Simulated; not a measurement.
# Structures of Hf₃N₂: which is lowest?

Plane-wave DFT with scalar-relativistic PAW potentials, cutoff 420 eV, Γ-centred meshes chosen by cell and gap, Gaussian smearing with energies taken to zero width. Every cell was relaxed (cell and atoms) in a run of its own, within the symmetry of its start. Functional: PBEsol.

Relaxed structures (starts from databases or built by putting these elements on another compound's sites):
A. R3m, 5 atoms in the computed cell, a = 3.163 Å, c = 23.597 Å; sites (symmetry × multiplicity) Hf 3m × 3 + 3m × 3 + 3m × 3, N 3m × 3 + 3m × 3; start: database
B. R-3m, 5 atoms in the computed cell, a = 3.193 Å, c = 23.125 Å; sites (symmetry × multiplicity) Hf -3m × 3 + 3m × 6, N 3m × 6; start: database

Rank them by energy. Could pressure change the order?

```csv
structure,group,E − E(lowest) (meV/atom),V (Å³/atom),gap on mesh (eV)
B,R-3m,0.0,13.61,0.00
A,R3m,90,13.63,0.00
```

B is lowest, 90 meV/atom under A. The two lowest differ in volume by under 3 %, too little for a first-order estimate of what pressure does to that pair (other pairs aren't weighed here); with rigid cells even 3 % in favour of the higher one would need about 35 GPa. Other structures may lie lower than all of these, and vibrations aren't counted.

Spin-orbit coupling is left out, which matters for the bands of heavy elements.

Time and hardware: of two timed runs behind this (PBEsol cell relaxation; inputs of 5 atoms), the shorter needed 8.6 min of wall time and the longer 14 min, on 1 to 2 threads of Intel Xeon Platinum 8259CL (Skylake/Cascade Lake) or Intel Xeon at 2.5 GHz (Skylake/Cascade Lake). The hosts were shared, and the program was a development build.
